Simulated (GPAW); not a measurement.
# Nb (Im-3m) in GPAW: notebook

One crystal, Nb, is run at these levels: PBE+U, PBE, AM05, LDA, PBE+D3(BJ); tasks: band structure, equation of state.

All numbers are computed with GPAW 26.7.0; they aren't measurements. Logs are shortened: lines on timing, memory, paths and dates and some standing lists are left out, and cuts for length are marked. The log counts tension as positive stress, the text compression.

**Experimental background.**

From “Pressure effects on the electronic structure and superconductivity of (TaNb)0.67(HfZrTi)0.33 high entropy alloy”, 2019, arxiv:1910.08312, for a bulk crystal of Nb: bulk modulus 169 GPa.

The results are compared with them further down.

### Step 1. Starting point

Symmetry: Im-3m, No. 229, cubic system. The conventional cell has a = 3.328 Å, b = 3.328 Å, c = 3.328 Å, α = 90.00°, β = 90.00°, γ = 90.00°. Around Nb (site symmetry m-3m) lie 8 Nb at 2.88 Å.

### Step 2. Band structure, PBE+U

File run.py:

```python
import spglib
from ase import Atoms
from ase.dft.bandgap import bandgap
from ase.io import read, write
from ase.units import GPa
from gpaw import GPAW, PW

atoms = read('Nb.cif')
cell, positions, numbers = spglib.find_primitive(
    (atoms.cell[:], atoms.get_scaled_positions(), atoms.numbers), symprec=1e-4)
atoms = Atoms(numbers, cell=cell, scaled_positions=positions, pbc=True)

calc = GPAW(mode=PW(600),
            xc='PBE',
            kpts={'size': (11, 11, 11), 'gamma': True},
            occupations={'name': 'fermi-dirac', 'width': 0.05},
            setups={'Nb': ':d,2.0'},
            nbands=15,
            convergence={'density': 1e-05, 'energy': 1e-05},
            maxiter=150,
            txt='gpaw.txt')
atoms.calc = calc
energy = atoms.get_potential_energy()
forces = atoms.get_forces()
stress = atoms.get_stress()
calc.write('gs.gpw')
write('result.traj', atoms)
print(f'Energy: {energy:.6f} eV')
print('Forces (eV/A):')
print(forces.round(4))
print('Stress (GPa):', (stress / GPa).round(3))
print('Fermi level:', round(calc.get_fermi_level(), 4), 'eV')
print(f'Gap: {bandgap(calc)[0]:.4f} eV, direct: {bandgap(calc, direct=True)[0]:.4f} eV')

path = atoms.cell.bandpath('GHNGPH,PN', npoints=100, eps=1e-4)
bs_calc = calc.fixed_density(kpts=path, symmetry='off', nbands=23,
                             convergence={'bands': 'CBM+6.0', 'eigenstates': 1e-6}, txt='bands.txt')
bs = bs_calc.band_structure()
bs.write('bs.json')
print(f'Gap on the path: {bandgap(bs_calc)[0]:.4f} eV')
```

File Nb.cif:

```cif
data_Nb
_cell_length_a 3.32790000
_cell_length_b 3.32790000
_cell_length_c 3.32790000
_cell_angle_alpha 90.00000000
_cell_angle_beta 90.00000000
_cell_angle_gamma 90.00000000
_space_group_name_H-M_alt 'Im-3m'
_space_group_name_Hall '-I 4 2 3'
_space_group_IT_number 229
loop_
_space_group_symop_operation_xyz
'x,y,z'
'-x,-y,-z'
'-y,x,z'
'y,-x,-z'
'-x,-y,z'
'x,y,-z'
'y,-x,z'
'-y,x,-z'
'x,-y,-z'
'-x,y,z'
'-y,-x,-z'
'y,x,z'
'-x,y,-z'
'x,-y,z'
'y,x,-z'
'-y,-x,z'
'z,x,y'
'-z,-x,-y'
'z,-y,x'
'-z,y,-x'
'z,-x,-y'
'-z,x,y'
'z,y,-x'
'-z,-y,x'
'-z,x,-y'
'z,-x,y'
'-z,-y,-x'
'z,y,x'
'-z,-x,y'
'z,x,-y'
'-z,y,x'
'z,-y,-x'
'y,z,x'
'-y,-z,-x'
'x,z,-y'
'-x,-z,y'
'-y,z,-x'
'y,-z,x'
'-x,z,y'
'x,-z,-y'
'-y,-z,x'
'y,z,-x'
'-x,-z,-y'
'x,z,y'
'y,-z,-x'
'-y,z,x'
'x,-z,y'
'-x,z,-y'
'x+1/2,y+1/2,z+1/2'
'-x+1/2,-y+1/2,-z+1/2'
'-y+1/2,x+1/2,z+1/2'
'y+1/2,-x+1/2,-z+1/2'
'-x+1/2,-y+1/2,z+1/2'
'x+1/2,y+1/2,-z+1/2'
'y+1/2,-x+1/2,z+1/2'
'-y+1/2,x+1/2,-z+1/2'
'x+1/2,-y+1/2,-z+1/2'
'-x+1/2,y+1/2,z+1/2'
'-y+1/2,-x+1/2,-z+1/2'
'y+1/2,x+1/2,z+1/2'
'-x+1/2,y+1/2,-z+1/2'
'x+1/2,-y+1/2,z+1/2'
'y+1/2,x+1/2,-z+1/2'
'-y+1/2,-x+1/2,z+1/2'
'z+1/2,x+1/2,y+1/2'
'-z+1/2,-x+1/2,-y+1/2'
'z+1/2,-y+1/2,x+1/2'
'-z+1/2,y+1/2,-x+1/2'
'z+1/2,-x+1/2,-y+1/2'
'-z+1/2,x+1/2,y+1/2'
'z+1/2,y+1/2,-x+1/2'
'-z+1/2,-y+1/2,x+1/2'
'-z+1/2,x+1/2,-y+1/2'
'z+1/2,-x+1/2,y+1/2'
'-z+1/2,-y+1/2,-x+1/2'
'z+1/2,y+1/2,x+1/2'
'-z+1/2,-x+1/2,y+1/2'
'z+1/2,x+1/2,-y+1/2'
'-z+1/2,y+1/2,x+1/2'
'z+1/2,-y+1/2,-x+1/2'
'y+1/2,z+1/2,x+1/2'
'-y+1/2,-z+1/2,-x+1/2'
'x+1/2,z+1/2,-y+1/2'
'-x+1/2,-z+1/2,y+1/2'
'-y+1/2,z+1/2,-x+1/2'
'y+1/2,-z+1/2,x+1/2'
'-x+1/2,z+1/2,y+1/2'
'x+1/2,-z+1/2,-y+1/2'
'-y+1/2,-z+1/2,x+1/2'
'y+1/2,z+1/2,-x+1/2'
'-x+1/2,-z+1/2,-y+1/2'
'x+1/2,z+1/2,y+1/2'
'y+1/2,-z+1/2,-x+1/2'
'-y+1/2,z+1/2,x+1/2'
'x+1/2,-z+1/2,y+1/2'
'-x+1/2,z+1/2,-y+1/2'
loop_
_atom_site_label
_atom_site_type_symbol
_atom_site_symmetry_multiplicity
_atom_site_Wyckoff_symbol
_atom_site_fract_x
_atom_site_fract_y
_atom_site_fract_z
_atom_site_occupancy
Nb1 Nb 2 a 0.0000000000 0.0000000000 0.0000000000 1
```

Potentials or basis: GPAW PAW data sets (gpaw-data 1.2.1), pw.

Command:

```bash
$ OMP_NUM_THREADS=1 python run.py
```

gpaw.txt:

```text
__  _  _
 | _ |_)|_||  |
 |__||  | ||/\| - 26.7.0

Input parameters:
  mode=PW(ecut=600.0),
  convergence={'density': 1e-05, 'energy': 1e-05},
  kpts=MonkhorstPack(size=(11, 11, 11), gamma=True),
  maxiter=150,
  nbands=15,
  occupations=Occupations(name='fermi-dirac', width=0.05),
  setups={'Nb': ':d,2.0'},
  xc=XC(name='PBE')

Diagonalizing LCAO Hamiltonian
Converting LCAO to pw mode

       Nb

Atoms  # Å, Bohr magnetons
|   | symbol |        x |        y |        z |    initial magnetic moments |
|---|--------|----------|----------|----------|-----------------------------|
| 0 |     Nb | 0.000000 | 0.000000 | 0.000000 | ( 0.0000,  0.0000,  0.0000) |

Unit cell  # Å
| periodic |         x |         y |         z |  lengths |     angles |
|----------|-----------|-----------|-----------|----------|------------|
|      yes | -1.663950 |  1.663950 |  1.663950 | 2.882046 | 109.471221 |
|      yes |  1.663950 | -1.663950 |  1.663950 | 2.882046 | 109.471221 |
|      yes |  1.663950 |  1.663950 | -1.663950 | 2.882046 | 109.471221 |

Number of symmetries: 48
Symmetry operations  # r_c * U_cc + t_c -> r_c
|    | kind |            matrix            |
|----|------|------------------------------|
|  0 |  σ   |  1, 1, 1,  0, 0,-1,  0,-1, 0 |
|  1 |  C4  |  1, 1, 1,  0, 0,-1, -1, 0, 0 |
|  2 |  C2  |  1, 1, 1,  0,-1, 0,  0, 0,-1 |
|  3 |  S6  |  1, 1, 1,  0,-1, 0, -1, 0, 0 |
|  4 |  S6  |  1, 1, 1, -1, 0, 0,  0, 0,-1 |
|  5 |  C4  |  1, 1, 1, -1, 0, 0,  0,-1, 0 |
|  6 |  E   |  1, 0, 0,  0, 1, 0,  0, 0, 1 |
|  7 |  σ   |  1, 0, 0,  0, 1, 0, -1,-1,-1 |
|  8 |  σ   |  1, 0, 0,  0, 0, 1,  0, 1, 0 |
|  9 |  C3  |  1, 0, 0,  0, 0, 1, -1,-1,-1 |
| 10 |  C3  |  1, 0, 0, -1,-1,-1,  0, 1, 0 |
| 11 |  σ   |  1, 0, 0, -1,-1,-1,  0, 0, 1 |
| 12 |  σ   |  0, 1, 0,  1, 0, 0,  0, 0, 1 |
| 13 |  C2  |  0, 1, 0,  1, 0, 0, -1,-1,-1 |
| 14 |  C3  |  0, 1, 0,  0, 0, 1,  1, 0, 0 |
| 15 |  S4  |  0, 1, 0,  0, 0, 1, -1,-1,-1 |
| 16 |  S4  |  0, 1, 0, -1,-1,-1,  1, 0, 0 |
| 17 |  C3  |  0, 1, 0, -1,-1,-1,  0, 0, 1 |
| 18 |  C3  |  0, 0, 1,  1, 0, 0,  0, 1, 0 |
| 19 |  S4  |  0, 0, 1,  1, 0, 0, -1,-1,-1 |
| 20 |  σ   |  0, 0, 1,  0, 1, 0,  1, 0, 0 |
| 21 |  C3  |  0, 0, 1,  0, 1, 0, -1,-1,-1 |
| 22 |  C2  |  0, 0, 1, -1,-1,-1,  1, 0, 0 |
| 23 |  S4  |  0, 0, 1, -1,-1,-1,  0, 1, 0 |
| 24 |  C4  |  0, 0,-1,  1, 1, 1,  0,-1, 0 |
| 25 |  σ   |  0, 0,-1,  1, 1, 1, -1, 0, 0 |
| 26 |  S6  |  0, 0,-1,  0,-1, 0,  1, 1, 1 |
| 27 |  C2  |  0, 0,-1,  0,-1, 0, -1, 0, 0 |
| 28 |  C4  |  0, 0,-1, -1, 0, 0,  1, 1, 1 |
| 29 |  S6  |  0, 0,-1, -1, 0, 0,  0,-1, 0 |
| 30 |  S6  |  0,-1, 0,  1, 1, 1,  0, 0,-1 |
| 31 |  C4  |  0,-1, 0,  1, 1, 1, -1, 0, 0 |
| 32 |  C4  |  0,-1, 0,  0, 0,-1,  1, 1, 1 |
| 33 |  S6  |  0,-1, 0,  0, 0,-1, -1, 0, 0 |
| 34 |  σ   |  0,-1, 0, -1, 0, 0,  1, 1, 1 |
| 35 |  C2  |  0,-1, 0, -1, 0, 0,  0, 0,-1 |
| 36 |  C2  | -1, 0, 0,  1, 1, 1,  0, 0,-1 |
| 37 |  S6  | -1, 0, 0,  1, 1, 1,  0,-1, 0 |
| 38 |  S6  | -1, 0, 0,  0, 0,-1,  1, 1, 1 |
| 39 |  C2  | -1, 0, 0,  0, 0,-1,  0,-1, 0 |
| 40 |  C2  | -1, 0, 0,  0,-1, 0,  1, 1, 1 |
| 41 |  i   | -1, 0, 0,  0,-1, 0,  0, 0,-1 |
| 42 |  S4  | -1,-1,-1,  1, 0, 0,  0, 1, 0 |
| 43 |  C3  | -1,-1,-1,  1, 0, 0,  0, 0, 1 |
| 44 |  C3  | -1,-1,-1,  0, 1, 0,  1, 0, 0 |
| 45 |  σ   | -1,-1,-1,  0, 1, 0,  0, 0, 1 |
| 46 |  S4  | -1,-1,-1,  0, 0, 1,  1, 0, 0 |
| 47 |  C2  | -1,-1,-1,  0, 0, 1,  0, 1, 0 |

BZ-sampling:
  Number of BZ points: 1331
  Number of IBZ points: 56

  Monkhorst-Pack size: [11, 11, 11]
  Monkhorst-Pack shift: [0, 0, 0]

K-points  # in reciprocal-cell coordinates
|     |                                coordinates |     weight |
|-----|--------------------------------------------|------------|
|   0 | (  0.00000000,   0.00000000,   0.00000000) | 0.00075131 |
|   1 | (  0.09090909,   0.00000000,   0.00000000) | 0.00901578 |
|   2 | (  0.09090909,   0.09090909,  -0.09090909) | 0.00450789 |
|   3 | (  0.18181818,   0.00000000,  -0.09090909) | 0.01803156 |
|   4 | (  0.18181818,   0.00000000,   0.00000000) | 0.00901578 |
|   5 | (  0.18181818,   0.09090909,  -0.09090909) | 0.01803156 |
|   6 | (  0.18181818,   0.18181818,  -0.18181818) | 0.00450789 |
|   7 | (  0.27272727,  -0.09090909,  -0.09090909) | 0.00601052 |
|   8 | (  0.27272727,   0.00000000,  -0.09090909) | 0.03606311 |
|   9 | (  0.27272727,   0.00000000,   0.00000000) | 0.00901578 |
| ... |                                            |            |
|  55 | (  0.45454545,   0.45454545,   0.45454545) | 0.00601052 |

Plane wave coefficients: 629
Cutoff: 600.0 eV

Spin-components: 1 (collinear spins)
Bands:           15
Projectors:      6
Spin-degeneracy: 2
Datatype:        complex128

Parallelization:
  kpt:    1
  domain: 1
  band:   1

Density:
  Valence electrons: 13.0
  Components: 1
  Grid points: [18 18 18]
  Charge: 0.0  # |e|

Potential:
  Grid points: [18 18 18]

species:
  Nb:
    name:    Niobium
    Z:       41.0
    valence: 13
    core:    28
    charge:  0.0  # [|e|]
    Hubbard: {U: 2.0,  # eV
              l: 2,
              scale: True}
    compensation charges:
      type: gauss
      rc: 0.40  # [Å]
      lmax: 2
    cutoffs:
      filter: 2.35  # [Å]
      core: 1.51  # [Å]
    projectors
    | kind |    occ | energy [eV] | rcut [Å] |
    |------|--------|-------------|----------|
    |   4s |  2.000 |     -58.361 |    1.323 |
    |   5s |  1.000 |      -3.980 |    1.323 |
    |   4p |  6.000 |     -34.526 |    1.323 |
    |   5p |  0.000 |      -1.111 |    1.323 |
    |   4d |  4.000 |      -3.041 |    1.244 |
    |    d |        |      24.171 |    1.244 |

    Using partial waves for Nb as LCAO basis

Reference energy: -103906.147789  # eV

eigensolver:
  PPCG
  Converge bands: occupied
  niter=2

density mixing:
  MSR1-Mixer
  Pratt-step length: 0.05
  Maximum mixing coefficient: 0.75
  Old densities: 10
  SVD Regularization: 0.005
  Good broyden scale: 1.0
  Trust region scale: 1.0
  Backstep threshold: 4.0
  History deletion threshold: 6.0
  Fourier metric: weight=20.0, sigma=0.015

occupation numbers:
  Fermi-Dirac:
    width: 0.0500  # eV

poisson solver:
  ecut: 4800.0  # eV

xc functional:
  name: PBE with 2 nearest neighbor stencil

convergence criteria:
[... 6 lines left out ...]
|iter     | |      energy | eigst |  dens |
|---------|-|-------------|-------|-------|
|iter:   1| |   -8.721407 | +0.01 |       |
|iter:   2| |   -8.609624 | -2.63 | -0.99 |
|iter:   3| |   -8.063064 | -1.51 | -1.02 |
|iter:   4| |   -8.069419 | -3.00 | -1.75 |
|iter:   5| |   -8.074498 | -3.92 | -2.10 |
|iter:   6| |   -8.074767 | -5.56 | -2.86 |
|iter:   7| |   -8.074823 | -6.13 | -3.20 |
|iter:   8| |   -8.074822c| -7.68c| -4.56 |
|iter:   9| |   -8.074822c| -7.81c| -4.97 |
|iter:  10| |   -8.074822c| -9.01c| -6.65c|

Converged in 10 steps
Energy contributions relative to reference atoms: (reference = -103906.147789)

Energy contributions:
  Kinetic:          -3.042876
  Coulomb:          -2.063731
  Zero:             -0.009722
  External:          0.000000
  Xc:               -2.951746
  Entropy:          -0.013493
  Spinorbit:         0.000000
  ----------------------------
  Free energy:      -8.081568
  Extrapolated:     -8.074822

dipole moment: (-6.095986, -6.095986, -6.095986)  # |e|*Ang

Fermi level: 11.139
Eigenvalues  # (at kpt = [0.000, 0.000, 0.000])
| band index |      eig [eV] | occ [0-2] |
|------------|---------------|-----------|
|          0 |       -43.509 |     2.000 |
|          1 |       -18.893 |     2.000 |
|          2 |       -18.893 |     2.000 |
|          3 |       -18.893 |     2.000 |
|          4 |         5.162 |     2.000 |
|          5 |        11.548 |     0.001 |
|          6 |        11.548 |     0.001 |
|          7 |        11.548 |     0.001 |
|          8 |        14.716 |     0.000 |
|          9 |        14.716 |     0.000 |
|         10 |        25.386 |     0.000 |
|         11 |        25.386 |     0.000 |
|         12 |        25.386 |     0.000 |
|        ... |               |           |
|         14 |        35.742 |     0.000 |

No gap
No difference between direct/indirect transitions

Forces  # eV/Ang
|       x |        y |       z |
|---------|----------|---------|
| 0.00000 | -0.00000 | 0.00000 |  # Nb   0

Stress tensor  # eV/Ang^3
|         x |         y |         z |
|-----------|-----------|-----------|
| -0.005964 | -0.000000 |  0.000000 |
| -0.000000 | -0.005964 |  0.000000 |
|  0.000000 |  0.000000 | -0.005964 |

# Writing to gs.gpw (mode='')
```

Run time: 28 s. Hardware: 1 thread of Arm Neoverse V1, shared host; peak memory 0.18 GiB.

What came out:

- Free energy: -8.0816 eV
- Pressure: 1.0 GPa
- Band gap along the path: none (metal or under the smearing width)

Levels at the corners of the path, in eV from the Fermi level:
| point | band 4 | band 5 | band 6 | band 7 | band 8 | band 9 |
| --- | --- | --- | --- | --- | --- | --- |
| Γ | -30.03 | -5.98 | 0.41 | 0.41 | 0.41 | 3.58 |
| H | -30.88 | -3.36 | -3.36 | 5.50 | 5.50 | 5.50 |
| N | -30.04 | -3.57 | -1.56 | 2.03 | 3.50 | 4.30 |
| Γ | -30.03 | -5.98 | 0.41 | 0.41 | 0.41 | 3.58 |
| P | -30.66 | -1.10 | -1.10 | -1.10 | 4.43 | 4.43 |
| H | -30.88 | -3.36 | -3.36 | 5.50 | 5.50 | 5.50 |
| P | -30.66 | -1.10 | -1.10 | -1.10 | 4.43 | 4.43 |
| N | -30.04 | -3.57 | -1.56 | 2.03 | 3.50 | 4.30 |

Caveat: U without spin polarisation on a metal has little footing; the U is typed as a test and isn't derived for this compound.

### Step 3. Band structure, PBE, spin-orbit coupling, no magnetisation

Changes to run.py since step 2:

```diff
@@ -1,3 +1,2 @@
-import spglib
-from ase import Atoms
+import numpy as np
 from ase.dft.bandgap import bandgap
@@ -6,7 +5,5 @@
 from gpaw import GPAW, PW
+from gpaw.spinorbit import soc_eigenstates
 
-atoms = read('Nb.cif')
-cell, positions, numbers = spglib.find_primitive(
-    (atoms.cell[:], atoms.get_scaled_positions(), atoms.numbers), symprec=1e-4)
-atoms = Atoms(numbers, cell=cell, scaled_positions=positions, pbc=True)
+atoms = read('POSCAR')
 
@@ -16,3 +13,2 @@
             occupations={'name': 'fermi-dirac', 'width': 0.05},
-            setups={'Nb': ':d,2.0'},
             nbands=15,
@@ -34,3 +30,3 @@
 
-path = atoms.cell.bandpath('GHNGPH,PN', npoints=100, eps=1e-4)
+path = atoms.cell.bandpath('GHNGPH,PN', npoints=60, eps=1e-4)
 bs_calc = calc.fixed_density(kpts=path, symmetry='off', nbands=23,
@@ -40 +36,7 @@
 print(f'Gap on the path: {bandgap(bs_calc)[0]:.4f} eV')
+
+soc = soc_eigenstates(bs_calc, theta=0, phi=0)
+np.savetxt('soc_bands.dat', soc.eigenvalues(), fmt='%.4f')
+mesh = soc_eigenstates('gs.gpw', theta=0, phi=0)
+np.savetxt('soc_mesh.dat', mesh.eigenvalues(), fmt='%.4f')
+print('Fermi level with spin-orbit coupling:', round(mesh.fermi_level, 4), 'eV')
```

File POSCAR:

```
Nb
1.0
   -1.6639500000      1.6639500000      1.6639500000
    1.6639500000     -1.6639500000      1.6639500000
    1.6639500000      1.6639500000     -1.6639500000
Nb
1
Direct
    0.0000000000      0.0000000000      0.0000000000
```

Potentials or basis: GPAW PAW data sets (gpaw-data 1.2.1), pw.

Command:

```bash
$ OMP_NUM_THREADS=1 python run.py
```

Wall time 23 s (1 thread of Arm Neoverse V1, shared host); peak memory 0.22 GiB.

The run converged. Its results:

```yaml
Free_energy: -10.3516 eV
Pressure: -2.7 GPa
Band_gap_along_the_path: none (metal or under the smearing width)
```

Levels at the corners of the path, in eV from the Fermi level:
```csv
point,band 10,band 11,band 12,band 13,band 14,band 15
Γ,-5.82,0.37,0.37,0.37,0.37,0.48
H,-3.54,-3.54,-3.54,5.42,5.42,5.42
N,-3.57,-1.55,-1.55,2.20,2.20,3.24
Γ,-5.82,0.37,0.37,0.37,0.37,0.48
P,-1.15,-0.99,-0.99,-0.99,-0.99,4.03
H,-3.54,-3.54,-3.54,5.42,5.42,5.42
P,-1.15,-0.99,-0.99,-0.99,-0.99,4.03
N,-3.57,-1.55,-1.55,2.20,2.20,3.24
```

Caveat: spin-orbit coupling was added after a scalar SCF, so levels and gaps hold it while energy, forces, pressure and moments don't; this program's spin-orbit splittings come out too wide for heavy elements.

### Step 4. Band structure, AM05, spin-orbit coupling, no magnetisation

Changes to run.py since step 3:

```diff
@@ -4,9 +4,11 @@
 from ase.units import GPa
-from gpaw import GPAW, PW
+from gpaw import GPAW, PW, setup_paths
 from gpaw.spinorbit import soc_eigenstates
 
-atoms = read('POSCAR')
+setup_paths.insert(0, '.')
+
+atoms = read('Nb.xyz')
 
 calc = GPAW(mode=PW(600),
-            xc='PBE',
+            xc='AM05',
             kpts={'size': (11, 11, 11), 'gamma': True},
```

File Nb.xyz:

```xyz
1
Lattice="-1.6639500000 1.6639500000 1.6639500000 1.6639500000 -1.6639500000 1.6639500000 1.6639500000 1.6639500000 -1.6639500000" Properties=species:S:1:pos:R:3 pbc="T T T"
Nb     0.0000000000      0.0000000000      0.0000000000
```

Potentials or basis: PAW data sets generated in the run's folder for this functional, pw.

Command:

```bash
$ gpaw-setup -f AM05 Nb
$ OMP_NUM_THREADS=1 python run.py
```

Wall time 26 s (1 thread of Arm Neoverse V1, shared host); peak memory 0.22 GiB.

It converged, with:

```
Free energy             : -10.8081 eV
Pressure                : -8.9 GPa
Band gap along the path : none (metal or under the smearing width)
```

Levels at the corners of the path, in eV from the Fermi level:
```
point  band 10  band 11  band 12  band 13  band 14  band 15
    Γ    -5.86     0.38     0.38     0.38     0.38     0.49
    H    -3.56    -3.56    -3.56     5.45     5.45     5.45
    N    -3.59    -1.54    -1.54     2.16     2.16     3.25
    Γ    -5.86     0.38     0.38     0.38     0.38     0.49
    P    -1.15    -0.99    -0.99    -0.99    -0.99     4.04
    H    -3.56    -3.56    -3.56     5.45     5.45     5.45
    P    -1.15    -0.99    -0.99    -0.99    -0.99     4.04
    N    -3.59    -1.54    -1.54     2.16     2.16     3.25
```

Caveat: spin-orbit coupling was added after a scalar SCF, so levels and gaps hold it while energy, forces, pressure and moments don't; this program's spin-orbit splittings come out too wide for heavy elements.

[end of part 1 of 2]
